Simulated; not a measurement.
LuAs:

```
Lu As
1.0
     0.00000    2.83819    2.83819
     2.83819    0.00000    2.83819
     2.83819    2.83819    0.00000
Lu As
1 1
Direct
  0.50000 0.50000 0.50000
  0.00000 0.00000 0.00000
```

The cell is a database's computed one.

- Program: an electronic-structure code
- Task: relaxation of cell and atoms
- Functional: PBEsol
- Potentials or basis: built-in PAW
- Cutoff: 420 eV (not typed: the program's choice for these potentials)
- k mesh: 8 × 8 × 8
- Occupations: fermi-dirac, width 0.05 eV
- Spin: no spin polarisation

At the start: volume 22.86 Å³/atom.

**Question.** Where does the relaxation end?

**Answer.** It ends after 4 steps and the volume is 22.08 Å³/atom (-3.4 %); space group Fm-3m (No. 225, to 0.05 Å).

Step by step:
```tsv
step	energy change (eV)	largest force (eV/Å)	volume (Å³)
1	0.0000	0.0000	45.73
2	-0.0144	0.0000	44.26
3	-0.0144	0.0000	44.16
4	-0.0141	0.0000	44.16
```

Final structure:
```yaml
crystal:
  lattice:
    - [0.00000, 2.80551, 2.80551]
    - [2.80551, 0.00000, 2.80551]
    - [2.80551, 2.80551, 0.00000]
  atoms:
    - { symbol: Lu, position: [0.50000, 0.50000, 0.50000] }
    - { symbol: As, position: [0.00000, 0.00000, 0.00000] }
```

Caveat: the plane-wave basis is chosen anew once the cell has moved, so the energies of steps on either side of that aren't comparable; the PAW data sets come from PBE, with cores solved anew for the run's functional, which leaves a small shift of forces and pressure.

Run time: the PBEsol cell relaxation behind this (2 atoms in its input) needed 7.3 s (wall time) on 2 threads of Arm Neoverse V1, with a peak memory of 0.35 GiB. Command: `dft run input.yaml --threads 2 --pin off --max-ram 5632MiB --backend cpu --events-out ev --progress --plain --runs-dir out`. The host was shared, and the program was a development build.
